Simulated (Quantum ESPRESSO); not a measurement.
# HgTe (I-4m2) in Quantum ESPRESSO: reference runs

Aim: a first look at HgTe with PBE, on the cell as given and on a disturbed one, then over a range of volumes.

Program: Quantum ESPRESSO 7.5. These are calculated values, not measurements. Logs are shortened: lines on timing, memory, paths and dates and some standing lists are left out, and cuts for length are marked.

## Step 1: The crystal as given

Symmetry: I-4m2, No. 119, tetragonal system. The conventional cell has a = 6.091 Å, b = 6.091 Å, c = 3.119 Å, α = 90.00°, β = 90.00°, γ = 90.00°. Hg (site symmetry -4m2) is surrounded by 2 Hg at 3.12 Å and 4 Te at 3.14 Å. Around Te (site symmetry -4m2) lie 2 Te at 3.12 Å and 4 Hg at 3.14 Å.

Measurements of this composition are mostly on another form, of space group No. 216.

## Step 2: Single point, PBE

pw.in

```
&CONTROL
  calculation = 'scf'
  prefix = 'pwscf'
  outdir = './tmp'
  pseudo_dir = './pseudo'
  tprnfor = .true.
  tstress = .true.
  disk_io = 'nowf'
/
&SYSTEM
  ibrav = 0
  nat = 2
  ntyp = 2
  ecutwfc = 60
  ecutrho = 440
  nbnd = 20
  occupations = 'smearing'
  smearing = 'fd'
  degauss = 0.00367493
/
&ELECTRONS
  conv_thr = 4d-10
  electron_maxstep = 120
  mixing_beta = 0.5
/
ATOMIC_SPECIES
Hg   200.5920 Hg_ONCV_PBE-1.0.oncvpsp.upf
Te   127.6000 Te_pbe_v1.uspp.F.UPF
CELL_PARAMETERS angstrom
  -3.0456030000    3.0456030000    1.5594100000
   3.0456030000   -3.0456030000    1.5594100000
   3.0456030000    3.0456030000   -1.5594100000
ATOMIC_POSITIONS crystal
Hg     0.7500000000    0.2500000000    0.5000000000
Te     0.0000000000    0.0000000000    0.0000000000
K_POINTS automatic
10 10 10 0 0 0
```

Potentials or basis: SSSP 1.3 efficiency PBE.

Launch:

```sh
$ OMP_NUM_THREADS=1 mpirun -n 2 pw.x -nk 2 -in pw.in > pw.out
```

pw.out:

```text
This program is part of the open-source Quantum ESPRESSO suite
     for quantum simulation of materials; please cite
         "P. Giannozzi et al., J. Phys.:Condens. Matter 21 395502 (2009);
         "P. Giannozzi et al., J. Phys.:Condens. Matter 29 465901 (2017);
         "P. Giannozzi et al., J. Chem. Phys. 152 154105 (2020);
     in publications or presentations arising from this work. More details at

     Message from routine setup:
     using ibrav=0 with symmetry is DISCOURAGED, use correct ibrav instead

     K-points division:     npool     =       2
     Subspace diagonalization in iterative solution of the eigenvalue problem:
     a serial algorithm will be used

     G-vector sticks info
     --------------------
     sticks:   dense  smooth     PW     G-vecs:    dense   smooth      PW
     Sum        1677     923    315                60843    24607    4957

     Using Slab Decomposition

     bravais-lattice index     =            0
     lattice parameter (alat)  =       8.6563  a.u.
     unit-cell volume          =     390.4483 (a.u.)^3
     number of atoms/cell      =            2
     number of atomic types    =            2
     number of electrons       =        26.00
     number of Kohn-Sham states=           20
     kinetic-energy cutoff     =      60.0000  Ry
     charge density cutoff     =     440.0000  Ry
     scf convergence threshold =      4.0E-10
     mixing beta               =       0.5000
     number of iterations used =            8  plain     mixing
     Exchange-correlation= SLA  PW   PBE  PBE
                           (   1   4   3   4   0   0   0)

     celldm(1)=   8.656339  celldm(2)=   0.000000  celldm(3)=   0.000000
     celldm(4)=   0.000000  celldm(5)=   0.000000  celldm(6)=   0.000000

     crystal axes: (cart. coord. in units of alat)
               a(1) = (  -0.664872   0.664872   0.340428 )
               a(2) = (   0.664872  -0.664872   0.340428 )
               a(3) = (   0.664872   0.664872  -0.340428 )

     reciprocal axes: (cart. coord. in units 2 pi/alat)
               b(1) = (  0.000000  0.752025  1.468741 )
               b(2) = (  0.752025  0.000000  1.468741 )
               b(3) = (  0.752025  0.752025  0.000000 )

     PseudoPot. # 1 for Hg read from file:
     Hg_ONCV_PBE-1.0.oncvpsp.upf
     Pseudo is Norm-conserving, Zval = 20.0
     Generated using ONCVPSP code by D. R. Hamann
     Using radial grid of 1262 points,  8 beta functions with:
                l(1) =   0
                l(2) =   0
                l(3) =   1
                l(4) =   1
                l(5) =   2
                l(6) =   2
                l(7) =   3
                l(8) =   3

     PseudoPot. # 2 for Te read from file:
     Te_pbe_v1.uspp.F.UPF
     Pseudo is Ultrasoft + core correction, Zval =  6.0
     Generated by new atomic code, or converted to UPF format
     Using radial grid of  891 points,  5 beta functions with:
                l(1) =   0
                l(2) =   0
                l(3) =   1
                l(4) =   1
                l(5) =   2
     Q(r) pseudized with  6 coefficients,  rinner =    1.800   1.800   1.800
                                                       1.800   1.800

     atomic species   valence    mass     pseudopotential
     Hg               20.00   200.59200     Hg( 1.00)
     Te                6.00   127.60000     Te( 1.00)

      8 Sym. Ops. (no inversion) found

   Cartesian axes

     site n.     atom                  positions (alat units)
         1        Hg     tau(   1) = (   0.0000000   0.6648718   0.1702139  )
         2        Te     tau(   2) = (   0.0000000   0.0000000   0.0000000  )

     number of k points=   102  Fermi-Dirac smearing, width (Ry)=  0.0037

     Number of k-points >= 100: set verbosity='high' to print them.

     Dense  grid:    60843 G-vectors     FFT dimensions: (  60,  60,  60)

     Smooth grid:    24607 G-vectors     FFT dimensions: (  45,  45,  45)

     Initial potential from superposition of free atoms

     starting charge      25.9997, renormalised to      26.0000
     Starting wfcs are   14 randomized atomic wfcs +    6 random wfcs

     Self-consistent Calculation

     iteration #  1     ecut=    60.00 Ry     beta= 0.50
     Davidson diagonalization with overlap
     ethr =  1.00E-02,  avg # of iterations =  6.5

     Threshold (ethr) on eigenvalues was too large:
     Diagonalizing with lowered threshold

     Davidson diagonalization with overlap
     ethr =  1.74E-04,  avg # of iterations =  6.3

     total energy              =    -336.61897515 Ry
     estimated scf accuracy    <       0.04515238 Ry

     iteration #  2     ecut=    60.00 Ry     beta= 0.50
     Davidson diagonalization with overlap
     ethr =  1.74E-04,  avg # of iterations =  2.1

     total energy              =    -336.63230686 Ry
     estimated scf accuracy    <       0.01627699 Ry

     iteration #  3     ecut=    60.00 Ry     beta= 0.50
     Davidson diagonalization with overlap
     ethr =  6.26E-05,  avg # of iterations =  2.0

     total energy              =    -336.63547915 Ry
     estimated scf accuracy    <       0.00053063 Ry

     iteration #  4     ecut=    60.00 Ry     beta= 0.50
     Davidson diagonalization with overlap
     c_bands:  1 eigenvalues not converged
     ethr =  2.04E-06,  avg # of iterations =  6.0

     total energy              =    -336.63556672 Ry
     estimated scf accuracy    <       0.00002397 Ry

     iteration #  5     ecut=    60.00 Ry     beta= 0.50
     Davidson diagonalization with overlap
     ethr =  9.22E-08,  avg # of iterations =  2.8

     total energy              =    -336.63557100 Ry
     estimated scf accuracy    <       0.00000496 Ry

     iteration #  6     ecut=    60.00 Ry     beta= 0.50
     Davidson diagonalization with overlap
     ethr =  1.91E-08,  avg # of iterations =  2.2

     total energy              =    -336.63557229 Ry
     estimated scf accuracy    <       0.00000064 Ry

     iteration #  7     ecut=    60.00 Ry     beta= 0.50
     Davidson diagonalization with overlap
     ethr =  2.44E-09,  avg # of iterations =  2.8

     total energy              =    -336.63557250 Ry
     estimated scf accuracy    <       0.00000002 Ry

     iteration #  8     ecut=    60.00 Ry     beta= 0.50
     Davidson diagonalization with overlap
     ethr =  6.99E-11,  avg # of iterations =  3.9

     total energy              =    -336.63557251 Ry
     estimated scf accuracy    <          3.4E-09 Ry

     iteration #  9     ecut=    60.00 Ry     beta= 0.50
     Davidson diagonalization with overlap
     ethr =  1.32E-11,  avg # of iterations =  2.1

     total energy              =    -336.63557251 Ry
     estimated scf accuracy    <          3.0E-09 Ry

     iteration # 10     ecut=    60.00 Ry     beta= 0.50
     Davidson diagonalization with overlap
     ethr =  1.15E-11,  avg # of iterations =  2.0

     End of self-consistent calculation

     Number of k-points >= 100: set verbosity='high' to print the bands.

     the Fermi energy is     9.3928 ev

!    total energy              =    -336.63557251 Ry
     estimated scf accuracy    <          1.3E-11 Ry
     smearing contrib. (-TS)   =      -0.00072691 Ry
     internal energy E=F+TS    =    -336.63484560 Ry

     The total energy is F=E-TS. E is the sum of the following terms:
     one-electron contribution =    -213.04830922 Ry
     hartree contribution      =     109.86643473 Ry
     xc contribution           =     -41.85416064 Ry
     ewald contribution        =    -191.59881047 Ry

     convergence has been achieved in  10 iterations

     Forces acting on atoms (cartesian axes, Ry/au):

     atom    1 type  1   force =     0.00000000    0.00000000    0.00000000
     atom    2 type  2   force =     0.00000000    0.00000000    0.00000000

     Total force =     0.000000     Total SCF correction =     0.000000

     Computing stress (Cartesian axis) and pressure

          total   stress  (Ry/bohr**3)                   (kbar)     P=       -2.05
  -0.00011683   0.00000000  -0.00000000          -17.19        0.00       -0.00
  -0.00000000  -0.00011683  -0.00000000           -0.00      -17.19       -0.00
   0.00000000  -0.00000000   0.00019187            0.00       -0.00       28.22

=------------------------------------------------------------------------------=
   JOB DONE.
=------------------------------------------------------------------------------=
```

Run time: 91 s. Hardware: 2 MPI ranks of Arm Neoverse V1, shared host; peak memory 0.38 GiB.

Results:

| Item | Value |
| --- | --- |
| Free energy | -4580.1603 eV |
| Pressure | -0.2 GPa |
| Band gap on the k mesh | none (metal or under the smearing width) |

## Step 3: Single point, PBE (atoms moved at random, drawn with an rms of 0.05 Å)

pw.in: that of step 2 with these lines changed.

```diff
@@ -33,4 +33,4 @@
 ATOMIC_POSITIONS crystal
-Hg     0.7500000000    0.2500000000    0.5000000000
-Te     0.0000000000    0.0000000000    0.0000000000
+Hg     0.7586440000    0.2543250000    0.5043020000
+Te    -0.0049470000   -0.0030370000   -0.0017520000
 K_POINTS automatic
```

Potentials or basis: SSSP 1.3 efficiency PBE.

Launch:

```sh
$ OMP_NUM_THREADS=1 mpirun -n 2 pw.x -nk 2 -in pw.in > pw.out
```

Run time: 7.5 min. Hardware: 2 MPI ranks of Arm Neoverse V1, shared host; peak memory 0.76 GiB.

It converged, with:

```yaml
Free_energy: -4580.1593 eV
Pressure: -0.2 GPa
Largest_force: 0.051 eV/Å
Band_gap_on_the_k_mesh: none (metal or under the smearing width)
```

Forces in eV/Å, atoms in the order of the input:
```
Hg   0.001 -0.051 -0.003
Te  -0.001  0.051  0.003
```

Stress tensor (GPa, compression positive):
```
-1.75  0.00  0.00
 0.00 -1.64 -0.02
 0.00 -0.02  2.84
```

Levels at points of the mesh, in eV from the Fermi level:
```tsv
k point	band 9	band 10	band 11	band 12	band 13	band 14	band 15	band 16	band 17	band 18
(0.00, 0.00, 0.00)	-6.20	-6.20	-3.43	-2.39	-2.37	3.56	4.62	7.04	7.05	9.18
(0.00, 0.00, -0.50)	-6.18	-6.15	-6.05	-0.86	1.53	1.99	2.91	3.48	8.89	10.61
(0.00, -0.50, 0.00)	-6.42	-6.19	-4.47	-1.90	-1.02	-0.08	3.24	3.76	5.90	8.27
(-0.50, -0.50, -0.50)	-6.17	-6.14	-4.43	-4.26	-4.20	3.24	7.32	8.07	8.07	12.10
(-0.50, 0.50, 0.00)	-6.18	-6.15	-6.05	-0.86	1.53	1.99	2.91	3.48	8.89	10.61
(-0.50, 0.00, 0.50)	-6.42	-6.19	-4.47	-1.90	-1.02	-0.08	3.24	3.76	5.91	8.27
(0.00, 0.50, -0.50)	-6.42	-6.20	-4.50	-1.90	-1.10	-0.14	3.24	3.89	6.04	8.21
(0.50, 0.00, 0.00)	-6.43	-6.14	-4.50	-1.88	-1.06	-0.17	3.29	3.80	5.90	8.25
```

Spin-orbit coupling is left out, which matters for the levels of Hg, Te.

## Step 4: Single point, PBE, 27.19 Å³/atom

pw.in: that of step 3 with these lines changed.

```diff
@@ -29,8 +29,8 @@
 CELL_PARAMETERS angstrom
-  -3.0456030000    3.0456030000    1.5594100000
-   3.0456030000   -3.0456030000    1.5594100000
-   3.0456030000    3.0456030000   -1.5594100000
+  -2.9834303915    2.9834303915    1.5275763738
+   2.9834303915   -2.9834303915    1.5275763738
+   2.9834303915    2.9834303915   -1.5275763738
 ATOMIC_POSITIONS crystal
-Hg     0.7586440000    0.2543250000    0.5043020000
-Te    -0.0049470000   -0.0030370000   -0.0017520000
+Hg     0.7500000000    0.2500000000    0.5000000000
+Te     0.0000000000    0.0000000000    0.0000000000
 K_POINTS automatic
```

Launch:

```sh
$ OMP_NUM_THREADS=1 mpirun -n 2 pw.x -nk 2 -in pw.in > pw.out
```

It took 91 s on 2 MPI ranks of Arm Neoverse V1, shared host; peak memory 0.38 GiB.

The run converged. Its results:

```
Free energy            : -4580.1332 eV
Pressure               : 2.8 GPa
Band gap on the k mesh : none (metal or under the smearing width)
```

## Step 5: Single point, PBE, 27.77 Å³/atom

pw.in: that of step 4 with these lines changed.

```diff
@@ -29,5 +29,5 @@
 CELL_PARAMETERS angstrom
-  -2.9834303915    2.9834303915    1.5275763738
-   2.9834303915   -2.9834303915    1.5275763738
-   2.9834303915    2.9834303915   -1.5275763738
+  -3.0044411569    3.0044411569    1.5383343083
+   3.0044411569   -3.0044411569    1.5383343083
+   3.0044411569    3.0044411569   -1.5383343083
 ATOMIC_POSITIONS crystal
```

Launch:

```sh
$ OMP_NUM_THREADS=1 mpirun -n 2 pw.x -nk 2 -in pw.in > pw.out
```

Run time: 90 s. Hardware: 2 MPI ranks of Arm Neoverse V1, shared host; peak memory 0.38 GiB.

It converged, with:

| Item | Value |
| --- | --- |
| Free energy | -4580.1496 eV |
| Pressure | 1.7 GPa |
| Band gap on the k mesh | none (metal or under the smearing width) |

[end of part 1 of 2]
